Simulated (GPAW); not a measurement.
# Mo (Im-3m) in GPAW: further runs

One crystal, Mo, is run at these levels: PBE; tasks: relaxation of cell and atoms.

All numbers are computed with GPAW 26.7.0; they aren't measurements. Logs are shortened: lines on timing, memory, paths and dates and some standing lists are left out, and cuts for length are marked. The log counts tension as positive stress, the text compression.

## 1. The crystal as given

The structure is cubic, space group Im-3m (No. 229). The conventional cell has a = 3.168 Å, b = 3.168 Å, c = 3.168 Å, α = 90.00°, β = 90.00°, γ = 90.00°. Around Mo (site symmetry m-3m) lie 8 Mo at 2.74 Å.

## 2. Relaxation of cell and atoms, PBE, target pressure 10 GPa, at which the enthalpy is minimised

run.py reads:

```python
from ase.filters import FrechetCellFilter
from ase.io import read, write
from ase.optimize import BFGS
from ase.units import GPa
from gpaw import GPAW, PW

atoms = read('POSCAR')

calc = GPAW(mode=PW(600),
            xc='PBE',
            kpts={'size': (12, 12, 12), 'gamma': True},
            occupations={'name': 'fermi-dirac', 'width': 0.05},
            nbands=16,
            convergence={'density': 1e-05, 'forces': 0.0001},
            maxiter=150,
            txt='gpaw.txt')
atoms.calc = calc
opt = BFGS(FrechetCellFilter(atoms, scalar_pressure=10 * GPa), trajectory='relax.traj', logfile='-')
done = opt.run(fmax=0.02, steps=60)
calc.write('gs.gpw')
write('result.traj', atoms)
print('Converged:', done)
print('Cell:', atoms.cell.cellpar().round(4))
print('Volume:', round(atoms.get_volume(), 4))
print(atoms.get_scaled_positions().round(5))
```

POSCAR reads:

```
Mo
1.0
   -1.5838089719      1.5838089719      1.5838089719
    1.5838089719     -1.5838089719      1.5838089719
    1.5838089719      1.5838089719     -1.5838089719
Mo
1
Direct
    0.0000000000      0.0000000000      0.0000000000
```

Potentials or basis: GPAW PAW data sets (gpaw-data 1.2.1), pw.

The run is started by

```sh
> OMP_NUM_THREADS=1 python run.py
```

gpaw.txt:

```text
__  _  _
 | _ |_)|_||  |
 |__||  | ||/\| - 26.7.0

Input parameters:
  mode=PW(ecut=600.0),
  convergence={'density': 1e-05, 'forces': 0.0001},
  kpts=MonkhorstPack(size=(12, 12, 12), gamma=True),
  maxiter=150,
  nbands=16,
  occupations=Occupations(name='fermi-dirac', width=0.05),
  xc=XC(name='PBE')

Diagonalizing LCAO Hamiltonian
Converting LCAO to pw mode

       Mo

Atoms  # Å, Bohr magnetons
|   | symbol |        x |        y |        z |    initial magnetic moments |
|---|--------|----------|----------|----------|-----------------------------|
| 0 |     Mo | 0.000000 | 0.000000 | 0.000000 | ( 0.0000,  0.0000,  0.0000) |

Unit cell  # Å
| periodic |         x |         y |         z |  lengths |     angles |
|----------|-----------|-----------|-----------|----------|------------|
|      yes | -1.583809 |  1.583809 |  1.583809 | 2.743238 | 109.471221 |
|      yes |  1.583809 | -1.583809 |  1.583809 | 2.743238 | 109.471221 |
|      yes |  1.583809 |  1.583809 | -1.583809 | 2.743238 | 109.471221 |

Number of symmetries: 48
Symmetry operations  # r_c * U_cc + t_c -> r_c
|    | kind |            matrix            |
|----|------|------------------------------|
|  0 |  σ   |  1, 1, 1,  0, 0,-1,  0,-1, 0 |
|  1 |  C4  |  1, 1, 1,  0, 0,-1, -1, 0, 0 |
|  2 |  C2  |  1, 1, 1,  0,-1, 0,  0, 0,-1 |
|  3 |  S6  |  1, 1, 1,  0,-1, 0, -1, 0, 0 |
|  4 |  S6  |  1, 1, 1, -1, 0, 0,  0, 0,-1 |
|  5 |  C4  |  1, 1, 1, -1, 0, 0,  0,-1, 0 |
|  6 |  E   |  1, 0, 0,  0, 1, 0,  0, 0, 1 |
|  7 |  σ   |  1, 0, 0,  0, 1, 0, -1,-1,-1 |
|  8 |  σ   |  1, 0, 0,  0, 0, 1,  0, 1, 0 |
|  9 |  C3  |  1, 0, 0,  0, 0, 1, -1,-1,-1 |
| 10 |  C3  |  1, 0, 0, -1,-1,-1,  0, 1, 0 |
| 11 |  σ   |  1, 0, 0, -1,-1,-1,  0, 0, 1 |
| 12 |  σ   |  0, 1, 0,  1, 0, 0,  0, 0, 1 |
| 13 |  C2  |  0, 1, 0,  1, 0, 0, -1,-1,-1 |
| 14 |  C3  |  0, 1, 0,  0, 0, 1,  1, 0, 0 |
| 15 |  S4  |  0, 1, 0,  0, 0, 1, -1,-1,-1 |
| 16 |  S4  |  0, 1, 0, -1,-1,-1,  1, 0, 0 |
[... 192 lines left out ...]
No gap
No difference between direct/indirect transitions

Stress tensor  # eV/Ang^3
|         x |         y |         z |
|-----------|-----------|-----------|
|  0.013867 | -0.000000 | -0.000000 |
| -0.000000 |  0.013867 | -0.000000 |
| -0.000000 | -0.000000 |  0.013867 |

Forces  # eV/Ang
|       x |       y |        z |
|---------|---------|----------|
| 0.00000 | 0.00000 | -0.00000 |  # Mo   0

Interpolating wave functions to new cell

       Mo

Atoms  # Å, Bohr magnetons
|   | symbol |        x |        y |         z |    initial magnetic moments |
|---|--------|----------|----------|-----------|-----------------------------|
| 0 |     Mo | 0.000000 | 0.000000 | -0.000000 | ( 0.0000,  0.0000,  0.0000) |

Unit cell  # Å
| periodic |         x |         y |         z |  lengths |     angles |
|----------|-----------|-----------|-----------|----------|------------|
|      yes | -1.556617 |  1.556617 |  1.556617 | 2.696140 | 109.471221 |
|      yes |  1.556617 | -1.556617 |  1.556617 | 2.696140 | 109.471221 |
|      yes |  1.556617 |  1.556617 | -1.556617 | 2.696140 | 109.471221 |

Number of symmetries: 48
Symmetry operations  # r_c * U_cc + t_c -> r_c
|    | kind |            matrix            |
|----|------|------------------------------|
|  0 |  σ   |  1, 1, 1,  0, 0,-1,  0,-1, 0 |
|  1 |  C4  |  1, 1, 1,  0, 0,-1, -1, 0, 0 |
|  2 |  C2  |  1, 1, 1,  0,-1, 0,  0, 0,-1 |
|  3 |  S6  |  1, 1, 1,  0,-1, 0, -1, 0, 0 |
|  4 |  S6  |  1, 1, 1, -1, 0, 0,  0, 0,-1 |
|  5 |  C4  |  1, 1, 1, -1, 0, 0,  0,-1, 0 |
|  6 |  E   |  1, 0, 0,  0, 1, 0,  0, 0, 1 |
|  7 |  σ   |  1, 0, 0,  0, 1, 0, -1,-1,-1 |
|  8 |  σ   |  1, 0, 0,  0, 0, 1,  0, 1, 0 |
|  9 |  C3  |  1, 0, 0,  0, 0, 1, -1,-1,-1 |
| 10 |  C3  |  1, 0, 0, -1,-1,-1,  0, 1, 0 |
| 11 |  σ   |  1, 0, 0, -1,-1,-1,  0, 0, 1 |
| 12 |  σ   |  0, 1, 0,  1, 0, 0,  0, 0, 1 |
| 13 |  C2  |  0, 1, 0,  1, 0, 0, -1,-1,-1 |
| 14 |  C3  |  0, 1, 0,  0, 0, 1,  1, 0, 0 |
| 15 |  S4  |  0, 1, 0,  0, 0, 1, -1,-1,-1 |
| 16 |  S4  |  0, 1, 0, -1,-1,-1,  1, 0, 0 |
[... 133 lines left out ...]
convergence criteria:
- Maximum integral of absolute [dens]ity change: 1e-05 electrons / valence electron
- Maximum change in the atomic [forces] across last 2 cycles: 0.0001 eV/Ang OR
Maximum error relative to the maximum force is below inf
- Maximum [total energy] change in last 3 cyles: 0.0005 eV / valence electron
- Maximum integral of absolute [eigenst]ate change: 4e-08 eV^2 / valence electron
maximum number of iterations: 150

SCF iterations
|iter     | |      energy | eigst |  dens |force |
|---------|-|-------------|-------|-------|------|
|iter:   1| |  -11.341915 | -0.63 |       |      |
|iter:   2| |  -11.322036 | -3.30 | -1.54 |      |
|iter:   3| |  -11.246056 | -2.59 | -1.58 |      |
|iter:   4| |  -11.250248 | -4.23 | -2.56 |      |
|iter:   5| |  -11.252401c| -4.67 | -2.72 |      |
|iter:   6| |  -11.252405c| -6.79 | -3.95 |      |
|iter:   7| |  -11.252405c| -7.89c| -4.26 |      |
|iter:   8| |  -11.252405c| -9.35c| -5.57c|      |
|iter:   9| |  -11.252405c| -9.81c| -5.97c|-24.72c|

Converged in 9 steps
Energy contributions relative to reference atoms: (reference = -110134.072632)

Energy contributions:
  Kinetic:          -8.747174
  Coulomb:           3.958936
  Zero:             -0.269216
  External:          0.000000
  Xc:               -6.193849
  Entropy:          -0.002204
  Spinorbit:         0.000000
  ----------------------------
  Free energy:     -11.253507
  Extrapolated:    -11.252405

dipole moment: (-5.821021, -5.821021, -5.821021)  # |e|*Ang
[... 22 lines left out ...]
No gap
No difference between direct/indirect transitions

Stress tensor  # eV/Ang^3
|         x |         y |         z |
|-----------|-----------|-----------|
| -0.076915 |  0.000000 | -0.000000 |
|  0.000000 | -0.076915 |  0.000000 |
| -0.000000 |  0.000000 | -0.076915 |

Forces  # eV/Ang
|       x |       y |       z |
|---------|---------|---------|
| 0.00000 | 0.00000 | 0.00000 |  # Mo   0

Interpolating wave functions to new cell

       Mo

Atoms  # Å, Bohr magnetons
|   | symbol |        x |         y |        z |    initial magnetic moments |
|---|--------|----------|-----------|----------|-----------------------------|
| 0 |     Mo | 0.000000 | -0.000000 | 0.000000 | ( 0.0000,  0.0000,  0.0000) |

Unit cell  # Å
| periodic |         x |         y |         z |  lengths |     angles |
|----------|-----------|-----------|-----------|----------|------------|
|      yes | -1.560743 |  1.560743 |  1.560743 | 2.703287 | 109.471221 |
|      yes |  1.560743 | -1.560743 |  1.560743 | 2.703287 | 109.471221 |
|      yes |  1.560743 |  1.560743 | -1.560743 | 2.703287 | 109.471221 |

Number of symmetries: 48
Symmetry operations  # r_c * U_cc + t_c -> r_c
|    | kind |            matrix            |
|----|------|------------------------------|
|  0 |  σ   |  1, 1, 1,  0, 0,-1,  0,-1, 0 |
|  1 |  C4  |  1, 1, 1,  0, 0,-1, -1, 0, 0 |
|  2 |  C2  |  1, 1, 1,  0,-1, 0,  0, 0,-1 |
|  3 |  S6  |  1, 1, 1,  0,-1, 0, -1, 0, 0 |
|  4 |  S6  |  1, 1, 1, -1, 0, 0,  0, 0,-1 |
|  5 |  C4  |  1, 1, 1, -1, 0, 0,  0,-1, 0 |
|  6 |  E   |  1, 0, 0,  0, 1, 0,  0, 0, 1 |
|  7 |  σ   |  1, 0, 0,  0, 1, 0, -1,-1,-1 |
|  8 |  σ   |  1, 0, 0,  0, 0, 1,  0, 1, 0 |
|  9 |  C3  |  1, 0, 0,  0, 0, 1, -1,-1,-1 |
| 10 |  C3  |  1, 0, 0, -1,-1,-1,  0, 1, 0 |
| 11 |  σ   |  1, 0, 0, -1,-1,-1,  0, 0, 1 |
| 12 |  σ   |  0, 1, 0,  1, 0, 0,  0, 0, 1 |
| 13 |  C2  |  0, 1, 0,  1, 0, 0, -1,-1,-1 |
| 14 |  C3  |  0, 1, 0,  0, 0, 1,  1, 0, 0 |
| 15 |  S4  |  0, 1, 0,  0, 0, 1, -1,-1,-1 |
| 16 |  S4  |  0, 1, 0, -1,-1,-1,  1, 0, 0 |
[... 133 lines left out ...]
convergence criteria:
- Maximum integral of absolute [dens]ity change: 1e-05 electrons / valence electron
- Maximum change in the atomic [forces] across last 2 cycles: 0.0001 eV/Ang OR
Maximum error relative to the maximum force is below inf
- Maximum [total energy] change in last 3 cyles: 0.0005 eV / valence electron
- Maximum integral of absolute [eigenst]ate change: 4e-08 eV^2 / valence electron
maximum number of iterations: 150

SCF iterations
|iter     | |      energy | eigst |  dens |force |
|---------|-|-------------|-------|-------|------|
|iter:   1| |  -11.262813 | -2.11 |       |      |
|iter:   2| |  -11.262353 | -4.84 | -2.35 |      |
|iter:   3| |  -11.260626c| -4.26 | -2.40 |      |
|iter:   4| |  -11.260721c| -5.85 | -3.37 |      |
|iter:   5| |  -11.260769c| -6.33 | -3.53 |      |
|iter:   6| |  -11.260769c| -7.49c| -4.67 |      |
|iter:   7| |  -11.260769c| -7.86c| -5.05c|      |
|iter:   8| |  -11.260769c| -9.04c| -6.40c|-24.97c|

Converged in 8 steps
Energy contributions relative to reference atoms: (reference = -110134.072632)

Energy contributions:
  Kinetic:          -9.529198
  Coulomb:           4.579426
  Zero:             -0.266739
  External:          0.000000
  Xc:               -6.043125
  Entropy:          -0.002267
  Spinorbit:         0.000000
  ----------------------------
  Free energy:     -11.261903
  Extrapolated:    -11.260769

dipole moment: (-5.837153, -5.837153, -5.837153)  # |e|*Ang
[... 22 lines left out ...]
No gap
No difference between direct/indirect transitions

Stress tensor  # eV/Ang^3
|         x |         y |         z |
|-----------|-----------|-----------|
| -0.061730 |  0.000000 | -0.000000 |
|  0.000000 | -0.061730 | -0.000000 |
| -0.000000 | -0.000000 | -0.061730 |

Forces  # eV/Ang
|       x |       y |        z |
|---------|---------|----------|
| 0.00000 | 0.00000 | -0.00000 |  # Mo   0

# Writing to gs.gpw (mode='')
```

It took 21 s on 1 thread of Arm Neoverse V2, shared host; peak memory 0.17 GiB.

What came out:

- Free energy: -11.2619 eV
- Relaxed volume: 15.21 Å³/atom
- Relaxed cell: a = 2.703 Å, b = 2.703 Å, c = 2.703 Å, α = 109.47°, β = 109.47°, γ = 109.47°
- Space group after relaxing (to 0.05 Å): Im-3m (No. 229)
- Energy change on relaxing (the enthalpy is what falls): +15.6 meV/atom
- Ionic steps: 3
- Pressure after relaxing: 9.9 GPa
- Band gap on the k mesh: none (metal or under the smearing width)

The path:
```tsv
step	energy change (eV)	largest force (eV/Å)	pressure (GPa)	volume (Å³)
1	0.0000	0.0000	-2.22	15.89
2	0.0240	0.0000	12.32	15.09
3	0.0156	0.0000	9.89	15.21
```

Final structure:
```cif
data_structure
_symmetry_space_group_name_H-M 'P 1'
_symmetry_Int_Tables_number 1
_cell_length_a 2.7033
_cell_length_b 2.7033
_cell_length_c 2.7033
_cell_angle_alpha 109.471
_cell_angle_beta 109.471
_cell_angle_gamma 109.471
_cell_volume 15.21
loop_
_atom_site_label
_atom_site_type_symbol
_atom_site_fract_x
_atom_site_fract_y
_atom_site_fract_z
_atom_site_occupancy
Mo1 Mo 0.00000 0.00000 0.00000 1
```

Levels at points of the mesh, in eV from the Fermi level:
```tsv
k point	band 3	band 4	band 5	band 6	band 7	band 8	band 9	band 10	band 11	band 12
(0.00, 0.00, 0.00)	-34.52	-34.52	-7.20	-1.34	-1.34	-1.34	1.73	1.73	15.25	15.25
(0.50, 0.50, 0.00)	-35.00	-34.54	-5.35	-3.42	1.78	1.78	2.41	4.94	12.09	12.27
(0.50, 0.50, 0.50)	-35.55	-35.55	-5.52	-5.52	4.15	4.15	4.15	9.39	9.39	9.39
```

Caveat: the real-space grid changes only in steps as the cell moves.

## 3. Relaxation of cell and atoms, PBE, target pressure 20 GPa, at which the enthalpy is minimised

run.py: that of step 2 with these lines changed.

```diff
@@ -6,3 +6,3 @@
 
-atoms = read('POSCAR')
+atoms = read('Mo.xyz')
 
@@ -17,3 +17,3 @@
 atoms.calc = calc
-opt = BFGS(FrechetCellFilter(atoms, scalar_pressure=10 * GPa), trajectory='relax.traj', logfile='-')
+opt = BFGS(FrechetCellFilter(atoms, scalar_pressure=20 * GPa), trajectory='relax.traj', logfile='-')
 done = opt.run(fmax=0.02, steps=60)
```

Mo.xyz reads:

```xyz
1
Lattice="-1.5838089719 1.5838089719 1.5838089719 1.5838089719 -1.5838089719 1.5838089719 1.5838089719 1.5838089719 -1.5838089719" Properties=species:S:1:pos:R:3 pbc="T T T"
Mo     0.0000000000      0.0000000000      0.0000000000
```

Potentials or basis: GPAW PAW data sets (gpaw-data 1.2.1), pw.

The run is started by

```sh
> OMP_NUM_THREADS=1 python run.py
```

It took 28 s on 1 thread of Arm Neoverse V2, shared host; peak memory 0.18 GiB.

Results (log left out):

| Property | Result |
| --- | --- |
| Free energy | -11.2182 eV |
| Relaxed volume | 14.74 Å³/atom |
| Relaxed cell | a = 2.675 Å, b = 2.675 Å, c = 2.675 Å, α = 109.47°, β = 109.47°, γ = 109.47° |
| Space group after relaxing (to 0.05 Å) | Im-3m (No. 229) |
| Energy change on relaxing (the enthalpy is what falls) | +59.2 meV/atom |
| Ionic steps | 4 |
| Pressure after relaxing | 20.0 GPa |
| Band gap on the k mesh | none (metal or under the smearing width) |

The path:
```
step  energy change (eV)  largest force (eV/Å)  pressure (GPa)  volume (Å³)
   1              0.0000                0.0000           -2.22        15.89
   2              0.0997                0.0000           26.75        14.46
   3              0.0566                0.0000           19.51        14.76
   4              0.0592                0.0000           19.99        14.74
```

Final structure:
```yaml
crystal:
  lattice:
    - [-1.54448, 1.54448, 1.54448]
    - [1.54448, -1.54448, 1.54448]
    - [1.54448, 1.54448, -1.54448]
  atoms:
    - { symbol: Mo, position: [0.00000, 0.00000, 0.00000] }
```

Levels at points of the mesh, in eV from the Fermi level:
```
           k point  band 5  band 6  band 7  band 8  band 9  band 10
(0.00, 0.00, 0.00)   -7.29   -1.40   -1.40   -1.40    1.78     1.78
(0.50, 0.50, 0.00)   -5.55   -3.57    1.86    1.92    2.52     5.18
(0.50, 0.50, 0.50)   -5.77   -5.77    4.34    4.34    4.34     9.66
```

Caveat: the real-space grid changes only in steps as the cell moves.
